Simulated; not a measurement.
# AlGa3N4: convergence and cost

One table from this session's results is given with a row withheld; the runs are named, their logs left out.

Program: an electronic-structure code. Level of theory: DFT PBE, scalar-relativistic, plane waves, PAW for the base; runs at other levels say so in their headings and inputs. These are calculated values, not measurements.

### The starting structure

Symmetry: Pm, No. 6, monoclinic system. Conventional cell: a = 5.146 Å, b = 3.167 Å, c = 5.484 Å, α = 90.00°, β = 90.04°, γ = 90.00°. Al (site symmetry m) has 4 N at 1.89 to 1.90 Å as nearest neighbours. Around Ga (site symmetry m) lie 4 N at 1.94 to 1.96 Å. Ga (site symmetry m) is surrounded by 4 N at 1.94 to 1.97 Å. Around Ga (site symmetry m) lie 4 N at 1.95 to 1.96 Å. Around N (site symmetry m) lie 1 Al at 1.89 Å and 3 Ga at 1.95 to 1.96 Å. Around N (site symmetry m) lie 2 Al at 1.90 Å and 2 Ga at 1.96 to 1.97 Å. N (site symmetry m) is surrounded by 4 Ga at 1.94 to 1.95 Å. N (site symmetry m) is surrounded by 1 Al at 1.89 Å and 3 Ga at 1.95 Å.

Coordinates:

```
CELL_PARAMETERS angstrom
5.14559 0.00000 0.00000
0.00000 3.16708 0.00000
-0.00372 0.00000 5.48365
ATOMIC_POSITIONS crystal
Al 0.00050 0.50000 0.66730
Ga 0.49914 0.50000 0.33515
Ga 0.49913 0.00000 0.83133
Ga 0.99991 0.00000 0.16624
N 0.11924 0.50000 0.34130
N 0.11683 0.00000 0.82526
N 0.62025 0.00000 0.16615
N 0.63260 0.50000 0.66727
```

The structure comes from the Materials Project (structure only); it is used as listed.

The first run:

input.yaml reads:

```yaml
crystal:
  lattice:
    - [5.1455897724, 0.0, 0.0]
    - [0.0, 3.16707762, 0.0]
    - [-0.0037175149, 0.0, 5.4836534091]
  atoms:
    - { symbol: Al, position: [0.00050108, 0.5, 0.6673044] }
    - { symbol: Ga, position: [0.49913931, 0.5, 0.33514653] }
    - { symbol: Ga, position: [0.49913488, 0.0, 0.83132616] }
    - { symbol: Ga, position: [0.99990822, 0.0, 0.16624089] }
    - { symbol: "N", position: [0.11923844, 0.5, 0.34129715] }
    - { symbol: "N", position: [0.11682905, 0.0, 0.82526452] }
    - { symbol: "N", position: [0.62024701, 0.0, 0.16615093] }
    - { symbol: "N", position: [0.63260202, 0.5, 0.66727042] }
basis:
  ecutwfc: 420
kpoints:
  mp_grid: { grid: [4, 6, 4] }
hamiltonian:
  xc: pbe
scf:
  occupations: { method: gaussian, width: 0.1 }
output:
  forces: true
  stress: true
  eigenvalues: true
```

The run is started by

```
> dft run input.yaml --threads 2 --pin off --max-ram 5120MiB --backend cpu --events-out ev --progress --plain --runs-dir out
```

Among the steps run: A first look at the start; The base run, for reference; Functional: LDA; Functional set to PBEsol; Functional set to r2SCAN.

One of the session's tables, all rows but one given; the rest of the session is left out.

It belongs to the step «The sweep of the functional side by side». 

| functional | gap on the mesh (eV) | largest force (eV/Å) |
| --- | --- | --- |
| PBE | 2.40 | 0.021 |
| LDA | 2.41 | 0.212 |
| PBEsol | 2.34 | 0.167 |
| r2SCAN | ? | ? |

**Question.** Estimate the row for r2SCAN.

As computed: gap on the mesh (eV): 2.86; largest force (eV/Å): 0.107. In the column «gap on the mesh (eV)» it is the highest.

Wall times with 8 atoms in the input, where recorded: PBEsol single point, 16 s; PBE single point (2 runs), 8.5 to 26 s each; LDA single point, 17 s; r2SCAN single point, 35 s; PBE single point with spin-orbit coupling, 2.1 min. They ran on 2 threads of Intel Xeon at 2.7 GHz. This isn't a like-for-like benchmark. The hosts were shared with other jobs. The program was a development build.
